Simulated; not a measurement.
# AlAs (F-43m) in the unnamed code: notebook

The runs below take AlAs through band structure, optical spectrum, with revPBE, RPBE+D3(BJ)+ATM.

Program: the unnamed code. These are calculated values, not measurements. Logs are shortened: lines on timing, memory, paths and dates and some standing lists are left out, and cuts for length are marked.

### 1 The undisturbed crystal

It takes space group F-43m (No. 216, cubic). Conventional cell: a = 5.661 Å, b = 5.661 Å, c = 5.661 Å, α = 90.00°, β = 90.00°, γ = 90.00°. As (site symmetry -43m) is surrounded by 4 Al at 2.45 Å. Al (site symmetry -43m) has 4 As at 2.45 Å as nearest neighbours.

### 2 Band structure, revPBE, spin-orbit coupling, no magnetisation (atoms moved at random, drawn with an rms of 0.1 Å)

run.py

```python
import json

import ase.io
import numpy as np

import dft as az

atoms = ase.io.read("POSCAR", format="vasp")

calculation = (
    az.Crystal.from_ase(atoms)
    .calculation()
    .kpoints(6, 6, 6)
    .functional("revpbe")
    .pseudopotentials(kind="paw_fr")
    .spin("noncollinear", soc=True)
    .scf(extra_bands=6)
    .occupations(method="methfessel_paxton", width=0.1)
    .band_structure(path=(((0.0, 0.0, 0.0), (0.5, 0.0, 0.5), (0.5, 0.25, 0.75), (0.375, 0.375, 0.75), (0.0, 0.0,
        0.0), (0.5, 0.5, 0.5), (0.625, 0.25, 0.625), (0.5, 0.25, 0.75), (0.5, 0.5, 0.5), (0.375, 0.375, 0.75)),
        ((0.625, 0.25, 0.625), (0.5, 0.0, 0.5))), intervals=14)
    .density()
    .potential()
    .output_files(volumetric_format="npy")
    .electron_localization_function()
    .forces()
    .stress()
    .band_table(publish=True)
)
outcome = calculation.run(threads=2, events_out="events.jsonl")

report = outcome.report
for line in open("events.jsonl"):
    event = json.loads(line)
    if event["event"] == "scf_iter":
        d = event["data"]
        print(f"SCF {d['iter']:3d}  HF = {d['harris_foulkes_ev']:.6f} eV  dr2 = {d['dr2_ev']:.2e} eV")
    elif event["event"] in ("relax_step", "md_step"):
        d = event["data"]
        print(f"{event['event']} {d['step']:3d}  E = {d['lagrangian_ev']:.6f} eV")
np.set_printoptions(precision=5, suppress=True, linewidth=110)
print("converged:", report["converged"], "after", report["n_iterations"], "iterations")
print(f"free energy {report['free_energy_ev']:.6f} eV, Fermi level {report['fermi_energy_ev']:.4f} eV")
for key in ("band_edges_ev", "magnetization_mub", "site_moments_mub", "site_moments_nc_mub", "forces_ev_ang",
                "stress_gpa", "kpoints_frac", "eigenvalues_ev"):
    if report.get(key) is not None:
        print(key, np.array(report[key]), sep="\n")
```

POSCAR

```
AlAs
1.0
    0.0000000000      2.8304000000      2.8304000000
    2.8304000000      0.0000000000      2.8304000000
    2.8304000000      2.8304000000      0.0000000000
As Al
1 1
Direct
    0.7157960000      0.7424840000      0.7755250000
    0.0078240000     -0.0174140000      0.0086260000
```

Potentials or basis: unnamed-code PAW.

Run with:

```sh
$ python run.py
```

Standard output:

```text
DeckWarning: basis.ecutwfc = 420 eV, auto-derived from the records' recommended cutoffs: set by As (normal level)
PlacementWarning: RAYON_NUM_THREADS=2 ignored (pool sized by the plan → 2); use plan(threads=…)
SCF   1  HF = -5401.002659 eV  dr2 = 6.96e-01 eV
SCF   2  HF = -5400.923649 eV  dr2 = 2.48e-01 eV
SCF   3  HF = -5400.903915 eV  dr2 = 9.36e-03 eV
SCF   4  HF = -5400.904637 eV  dr2 = 2.78e-04 eV
SCF   5  HF = -5400.904800 eV  dr2 = 1.44e-05 eV
SCF   6  HF = -5400.904823 eV  dr2 = 3.71e-07 eV
SCF   7  HF = -5400.904824 eV  dr2 = 2.05e-08 eV
converged: True after 7 iterations
free energy -5400.904824 eV, Fermi level 7.3126 eV
band_edges_ev
[6.75166 7.87879]
magnetization_mub
0.0
site_moments_nc_mub
[[0. 0. 0.]
 [0. 0. 0.]]
forces_ev_ang
[[-0.91855  0.88566  1.03044]
 [ 0.91853 -0.88564 -1.03042]]
stress_gpa
[[ 4.44043 -3.18455 -2.68472]
 [-3.18455  4.47275  2.79938]
 [-2.68472  2.79938  4.3245 ]]
kpoints_frac
[[ 0.       0.       0.     ]
 [ 0.       0.       0.16667]
 [ 0.       0.       0.33333]
 [ 0.       0.      -0.5    ]
 [ 0.       0.16667  0.     ]
 [ 0.       0.16667  0.16667]
 [ 0.       0.16667  0.33333]
 [ 0.       0.16667 -0.5    ]
 [ 0.       0.16667 -0.33333]
 [ 0.       0.16667 -0.16667]
 [ 0.       0.33333  0.     ]
 [ 0.       0.33333  0.16667]
 [ 0.       0.33333  0.33333]
 [ 0.       0.33333 -0.5    ]
 [ 0.       0.33333 -0.33333]
 [ 0.       0.33333 -0.16667]
 [ 0.      -0.5      0.     ]
 [ 0.      -0.5      0.16667]
 [ 0.      -0.5      0.33333]
 [ 0.      -0.5     -0.5    ]
 [ 0.16667  0.       0.     ]
 [ 0.16667  0.       0.16667]
 [ 0.16667  0.       0.33333]
 [ 0.16667  0.      -0.5    ]
 [ 0.16667  0.      -0.33333]
 [ 0.16667  0.      -0.16667]
 [ 0.16667  0.16667  0.     ]
 [ 0.16667  0.16667  0.16667]
 [ 0.16667  0.16667  0.33333]
 [ 0.16667  0.16667 -0.5    ]
 [ 0.16667  0.16667 -0.33333]
 [ 0.16667  0.16667 -0.16667]
 [ 0.16667  0.33333  0.     ]
 [ 0.16667  0.33333  0.16667]
 [ 0.16667  0.33333  0.33333]
 [ 0.16667  0.33333 -0.5    ]
 [ 0.16667  0.33333 -0.33333]
 [ 0.16667  0.33333 -0.16667]
 [ 0.16667 -0.5      0.     ]
 [ 0.16667 -0.5      0.16667]
 [ 0.16667 -0.5      0.33333]
 [ 0.16667 -0.5     -0.5    ]
 [ 0.16667 -0.5     -0.33333]
 [ 0.16667 -0.5     -0.16667]
 [ 0.16667 -0.33333  0.     ]
 [ 0.16667 -0.33333  0.16667]
 [ 0.16667 -0.33333  0.33333]
 [ 0.16667 -0.33333 -0.5    ]
 [ 0.16667 -0.33333 -0.33333]
 [ 0.16667 -0.33333 -0.16667]
 [ 0.16667 -0.16667  0.     ]
 [ 0.16667 -0.16667  0.16667]
 [ 0.16667 -0.16667  0.33333]
 [ 0.16667 -0.16667 -0.5    ]
 [ 0.16667 -0.16667 -0.33333]
 [ 0.16667 -0.16667 -0.16667]
 [ 0.33333  0.       0.     ]
 [ 0.33333  0.       0.16667]
 [ 0.33333  0.       0.33333]
 [ 0.33333  0.      -0.5    ]
 [ 0.33333  0.      -0.33333]
 [ 0.33333  0.      -0.16667]
 [ 0.33333  0.16667  0.     ]
 [ 0.33333  0.16667  0.16667]
 [ 0.33333  0.16667  0.33333]
 [ 0.33333  0.16667 -0.5    ]
 [ 0.33333  0.16667 -0.33333]
 [ 0.33333  0.16667 -0.16667]
 [ 0.33333  0.33333  0.     ]
 [ 0.33333  0.33333  0.16667]
 [ 0.33333  0.33333  0.33333]
 [ 0.33333  0.33333 -0.5    ]
 [ 0.33333  0.33333 -0.33333]
 [ 0.33333  0.33333 -0.16667]
 [ 0.33333 -0.5      0.     ]
 [ 0.33333 -0.5      0.16667]
 [ 0.33333 -0.5      0.33333]
 [ 0.33333 -0.5     -0.5    ]
 [ 0.33333 -0.5     -0.33333]
 [ 0.33333 -0.5     -0.16667]
 [ 0.33333 -0.33333  0.     ]
 [ 0.33333 -0.33333  0.16667]
 [ 0.33333 -0.33333  0.33333]
 [ 0.33333 -0.33333 -0.5    ]
 [ 0.33333 -0.33333 -0.33333]
 [ 0.33333 -0.33333 -0.16667]
 [ 0.33333 -0.16667  0.     ]
 [ 0.33333 -0.16667  0.16667]
 [ 0.33333 -0.16667  0.33333]
 [ 0.33333 -0.16667 -0.5    ]
 [ 0.33333 -0.16667 -0.33333]
 [ 0.33333 -0.16667 -0.16667]
 [-0.5      0.       0.     ]
 [-0.5      0.       0.16667]
 [-0.5      0.       0.33333]
 [-0.5      0.      -0.5    ]
 [-0.5      0.16667  0.     ]
 [-0.5      0.16667  0.16667]
 [-0.5      0.16667  0.33333]
 [-0.5      0.16667 -0.5    ]
 [-0.5      0.16667 -0.33333]
 [-0.5      0.16667 -0.16667]
 [-0.5      0.33333  0.     ]
 [-0.5      0.33333  0.16667]
 [-0.5      0.33333  0.33333]
 [-0.5      0.33333 -0.5    ]
 [-0.5      0.33333 -0.33333]
 [-0.5      0.33333 -0.16667]
 [-0.5     -0.5      0.     ]
 [-0.5     -0.5      0.16667]
 [-0.5     -0.5      0.33333]
 [-0.5     -0.5     -0.5    ]]
eigenvalues_ev
[[-28.32831 -28.32831 -28.3157  ...  10.63456  10.66111  10.66111]
 [-28.32824 -28.32822 -28.31556 ...  10.95862  11.35685  11.37976]
 [-28.32806 -28.32804 -28.31527 ...  10.92947  11.62451  11.62499]
 ...
 [-28.3278  -28.32773 -28.31515 ...  10.37378  14.36164  14.38756]
 [-28.32792 -28.32786 -28.31518 ...  11.17047  12.4062   12.42109]
 [-28.32795 -28.32795 -28.31513 ...  10.73203  11.45756  11.45756]]
```

Run time: 29 s. Hardware: 2 threads of Arm Neoverse V1, shared host; peak memory 0.67 GiB.

Results:

```yaml
Free_energy: -5400.9048 eV
Pressure: 4.4 GPa
Largest_force: 1.640 eV/Å
Band_gap_on_the_k_mesh: 1.13 eV, indirect (least direct gap 1.83 eV)
Band_gap_along_the_path: 1.14 eV, indirect (least direct gap 1.83 eV)
```

Forces on the atoms (eV/Å):
```
As  -0.919  0.886  1.030
Al   0.919 -0.886 -1.030
```

Stress tensor (GPa, compression positive):
```
 4.44 -3.18 -2.68
-3.18  4.47  2.80
-2.68  2.80  4.32
```

Levels at the corners of the path, in eV from the valence-band top:
| point | band 16 | band 17 | band 18 | band 19 | band 20 | band 21 |
| --- | --- | --- | --- | --- | --- | --- |
| Γ | -0.18 | 0.00 | 0.00 | 1.83 | 1.83 | 3.88 |
| X | -2.56 | -2.36 | -2.36 | 1.14 | 1.14 | 2.06 |
| W | -3.44 | -3.08 | -3.05 | 3.97 | 3.99 | 5.25 |
| K | -3.57 | -2.23 | -2.22 | 1.78 | 1.79 | 4.82 |
| Γ | -0.18 | 0.00 | 0.00 | 1.83 | 1.83 | 3.88 |
| L | -1.46 | -0.88 | -0.88 | 1.83 | 1.83 | 3.98 |
| U | -3.59 | -2.18 | -2.17 | 1.81 | 1.81 | 4.79 |
| W | -3.44 | -3.08 | -3.05 | 3.97 | 3.99 | 5.25 |
| L | -1.46 | -0.88 | -0.88 | 1.83 | 1.83 | 3.98 |
| K | -3.57 | -2.23 | -2.22 | 1.78 | 1.79 | 4.82 |
| U | -3.59 | -2.18 | -2.17 | 1.81 | 1.81 | 4.79 |
| X | -2.56 | -2.36 | -2.36 | 1.14 | 1.14 | 2.06 |

Caveat: the potentials were made for another functional, which shifts forces and pressure.

### 3 Optical spectrum, RPBE+D3(BJ)+ATM (atoms moved at random, drawn with an rms of 0.05 Å)

Changes to run.py since step 2:

```diff
@@ -7,3 +7,3 @@
 
-atoms = ase.io.read("POSCAR", format="vasp")
+atoms = ase.io.read("AlAs.xyz")
 
@@ -13,16 +13,7 @@
     .kpoints(6, 6, 6)
-    .functional("revpbe")
-    .pseudopotentials(kind="paw_fr")
-    .spin("noncollinear", soc=True)
-    .scf(extra_bands=6)
-    .occupations(method="methfessel_paxton", width=0.1)
-    .band_structure(path=(((0.0, 0.0, 0.0), (0.5, 0.0, 0.5), (0.5, 0.25, 0.75), (0.375, 0.375, 0.75), (0.0, 0.0,
-        0.0), (0.5, 0.5, 0.5), (0.625, 0.25, 0.625), (0.5, 0.25, 0.75), (0.5, 0.5, 0.5), (0.375, 0.375, 0.75)),
-        ((0.625, 0.25, 0.625), (0.5, 0.0, 0.5))), intervals=14)
-    .density()
-    .potential()
-    .output_files(volumetric_format="npy")
-    .electron_localization_function()
-    .forces()
-    .stress()
+    .functional("rpbe", dispersion="d3bjatm")
+    .pseudopotentials(kind="paw", source="jth")
+    .scf(extra_bands=12)
+    .occupations(method="fermi_dirac", width=0.15)
+    .optics(energy_range=(0.0, 14.0), broadening_width=0.1, nscf_kmesh=(8, 8, 8))
     .band_table(publish=True)
```

AlAs.xyz

```xyz
2
Lattice="0.0000000000 2.8304000000 2.8304000000 2.8304000000 0.0000000000 2.8304000000 2.8304000000 2.8304000000 0.0000000000" Properties=species:S:1:pos:R:3 pbc="T T T"
As     4.2583962384      4.2357077520      4.2456283040
Al     0.0455835920      0.0093516416     -0.0038748176
```

Potentials or basis: JTH PAW.

Run with:

```sh
$ python run.py
```

Standard output:

```text
DeckWarning: basis.ecutwfc = 1350 eV, auto-derived from the records' recommended cutoffs: set by As (normal level)
DeckWarning: pseudopotentials/As.paw: the checks of this As dataset prove no rule for summing its radial tables, as where they were carried onto another mesh than they were made on, and Gregory's rule is taken, under which a leading mesh point left out moves its sums only by what lay on the interval it spanned. That does not make them correct, and they differ from Quantum ESPRESSO's on this file; a re-export a fr [...]
DeckWarning: pseudopotentials/Al.paw: the checks of this Al dataset prove no rule for summing its radial tables, as where they were carried onto another mesh than they were made on, and Gregory's rule is taken, under which a leading mesh point left out moves its sums only by what lay on the interval it spanned. That does not make them correct, and they differ from Quantum ESPRESSO's on this file; a re-export a fr [...]
PlacementWarning: RAYON_NUM_THREADS=2 ignored (pool sized by the plan → 2); use plan(threads=…)
SCF   1  HF = -5403.959136 eV  dr2 = 6.80e-01 eV
SCF   2  HF = -5403.875702 eV  dr2 = 1.02e-01 eV
SCF   3  HF = -5403.881753 eV  dr2 = 1.09e-02 eV
SCF   4  HF = -5403.881573 eV  dr2 = 1.02e-04 eV
SCF   5  HF = -5403.881718 eV  dr2 = 3.86e-06 eV
SCF   6  HF = -5403.881725 eV  dr2 = 1.79e-07 eV
SCF   7  HF = -5403.881720 eV  dr2 = 3.41e-09 eV
SCF   8  HF = -5403.881720 eV  dr2 = 3.95e-11 eV
SCF   9  HF = -5403.881720 eV  dr2 = 9.39e-12 eV
converged: True after 9 iterations
free energy -5403.881720 eV, Fermi level 7.2980 eV
magnetization_mub
0.0
kpoints_frac
[[ 0.       0.       0.     ]
 [ 0.       0.       0.16667]
 [ 0.       0.       0.33333]
 [ 0.       0.      -0.5    ]
 [ 0.       0.16667  0.     ]
 [ 0.       0.16667  0.16667]
 [ 0.       0.16667  0.33333]
 [ 0.       0.16667 -0.5    ]
 [ 0.       0.16667 -0.33333]
 [ 0.       0.16667 -0.16667]
 [ 0.       0.33333  0.     ]
 [ 0.       0.33333  0.16667]
 [ 0.       0.33333  0.33333]
 [ 0.       0.33333 -0.5    ]
 [ 0.       0.33333 -0.33333]
 [ 0.       0.33333 -0.16667]
 [ 0.      -0.5      0.     ]
 [ 0.      -0.5      0.16667]
 [ 0.      -0.5      0.33333]
 [ 0.      -0.5     -0.5    ]
 [ 0.16667  0.       0.     ]
 [ 0.16667  0.       0.16667]
 [ 0.16667  0.       0.33333]
 [ 0.16667  0.      -0.5    ]
 [ 0.16667  0.      -0.33333]
 [ 0.16667  0.      -0.16667]
 [ 0.16667  0.16667  0.     ]
 [ 0.16667  0.16667  0.16667]
 [ 0.16667  0.16667  0.33333]
 [ 0.16667  0.16667 -0.5    ]
 [ 0.16667  0.16667 -0.33333]
 [ 0.16667  0.16667 -0.16667]
 [ 0.16667  0.33333  0.     ]
 [ 0.16667  0.33333  0.16667]
 [ 0.16667  0.33333  0.33333]
 [ 0.16667  0.33333 -0.5    ]
 [ 0.16667  0.33333 -0.33333]
 [ 0.16667  0.33333 -0.16667]
 [ 0.16667 -0.5      0.     ]
 [ 0.16667 -0.5      0.16667]
 [ 0.16667 -0.5      0.33333]
 [ 0.16667 -0.5     -0.5    ]
 [ 0.16667 -0.5     -0.33333]
 [ 0.16667 -0.5     -0.16667]
 [ 0.16667 -0.33333  0.     ]
 [ 0.16667 -0.33333  0.16667]
 [ 0.16667 -0.33333  0.33333]
 [ 0.16667 -0.33333 -0.5    ]
 [ 0.16667 -0.33333 -0.33333]
 [ 0.16667 -0.33333 -0.16667]
 [ 0.16667 -0.16667  0.     ]
 [ 0.16667 -0.16667  0.16667]
 [ 0.16667 -0.16667  0.33333]
 [ 0.16667 -0.16667 -0.5    ]
 [ 0.16667 -0.16667 -0.33333]
 [ 0.16667 -0.16667 -0.16667]
 [ 0.33333  0.       0.     ]
 [ 0.33333  0.       0.16667]
 [ 0.33333  0.       0.33333]
 [ 0.33333  0.      -0.5    ]
 [ 0.33333  0.      -0.33333]
 [ 0.33333  0.      -0.16667]
 [ 0.33333  0.16667  0.     ]
 [ 0.33333  0.16667  0.16667]
 [ 0.33333  0.16667  0.33333]
 [ 0.33333  0.16667 -0.5    ]
 [ 0.33333  0.16667 -0.33333]
 [ 0.33333  0.16667 -0.16667]
 [ 0.33333  0.33333  0.     ]
 [ 0.33333  0.33333  0.16667]
 [ 0.33333  0.33333  0.33333]
 [ 0.33333  0.33333 -0.5    ]
 [ 0.33333  0.33333 -0.33333]
 [ 0.33333  0.33333 -0.16667]
 [ 0.33333 -0.5      0.     ]
 [ 0.33333 -0.5      0.16667]
 [ 0.33333 -0.5      0.33333]
 [ 0.33333 -0.5     -0.5    ]
 [ 0.33333 -0.5     -0.33333]
 [ 0.33333 -0.5     -0.16667]
 [ 0.33333 -0.33333  0.     ]
 [ 0.33333 -0.33333  0.16667]
 [ 0.33333 -0.33333  0.33333]
 [ 0.33333 -0.33333 -0.5    ]
 [ 0.33333 -0.33333 -0.33333]
 [ 0.33333 -0.33333 -0.16667]
 [ 0.33333 -0.16667  0.     ]
 [ 0.33333 -0.16667  0.16667]
 [ 0.33333 -0.16667  0.33333]
 [ 0.33333 -0.16667 -0.5    ]
 [ 0.33333 -0.16667 -0.33333]
 [ 0.33333 -0.16667 -0.16667]
 [-0.5      0.       0.     ]
 [-0.5      0.       0.16667]
 [-0.5      0.       0.33333]
 [-0.5      0.      -0.5    ]
 [-0.5      0.16667  0.     ]
 [-0.5      0.16667  0.16667]
 [-0.5      0.16667  0.33333]
 [-0.5      0.16667 -0.5    ]
 [-0.5      0.16667 -0.33333]
 [-0.5      0.16667 -0.16667]
 [-0.5      0.33333  0.     ]
 [-0.5      0.33333  0.16667]
 [-0.5      0.33333  0.33333]
 [-0.5      0.33333 -0.5    ]
 [-0.5      0.33333 -0.33333]
 [-0.5      0.33333 -0.16667]
 [-0.5     -0.5      0.     ]
 [-0.5     -0.5      0.16667]
 [-0.5     -0.5      0.33333]
 [-0.5     -0.5     -0.5    ]]
eigenvalues_ev
[[-27.88752 -27.88567 -27.88399 ...  18.09449  21.62356  30.37414]
 [-27.88744 -27.88537 -27.88373 ...  19.99473  23.66224  26.89873]
 [-27.88727 -27.8848  -27.88322 ...  21.85607  23.81279  24.21664]
 ...
 [-27.88708 -27.88412 -27.88326 ...  22.71538  23.25536  24.81162]
 [-27.88675 -27.88475 -27.88353 ...  23.12406  24.88689  25.65225]
 [-27.88671 -27.88506 -27.88357 ...  19.60901  26.24424  26.81584]]
```

It took 3.5 min on 2 threads of Arm Neoverse V1, shared host; peak memory 1.5 GiB.

Results:

```
Free energy            : -5403.8817 eV
Band gap on the k mesh : 1.41 eV, indirect (least direct gap 2.08 eV)
```

Dielectric function (mean over the directions given):
```
energy (eV)  real part  imaginary part
       0.30       9.60            0.00
       0.70       9.79            0.00
       1.20      10.28            0.00
       1.70      11.20            0.00
       2.10      12.62            0.09
       2.60      15.15            0.91
       3.10      22.00            7.03
       3.60      17.77           10.66
       4.00      23.76           20.56
       4.50     -10.57           24.43
       5.00      -4.26           12.61
       5.40      -2.87           14.83
       5.90      -6.86            8.74
       6.40      -5.79            6.39
       6.90      -4.82            4.61
       7.30      -4.29            3.77
       7.80      -3.55            3.24
       8.30      -3.32            2.43
       8.80      -2.74            1.82
       9.20      -2.52            1.73
       9.70      -2.20            1.33
      10.20      -1.94            1.04
      10.60      -1.72            0.83
      11.10      -1.39            0.62
      11.60      -1.13            0.54
      12.10      -0.93            0.43
      12.50      -0.76            0.39
      13.00      -0.59            0.33
      13.50      -0.45            0.33
      14.00      -0.34            0.31
```

Caveat: the potentials were made for another functional, which shifts forces and pressure; spectra need much finer meshes, so this one isn't converged; independent-particle spectra lack excitons. A k mesh can miss the band edges.
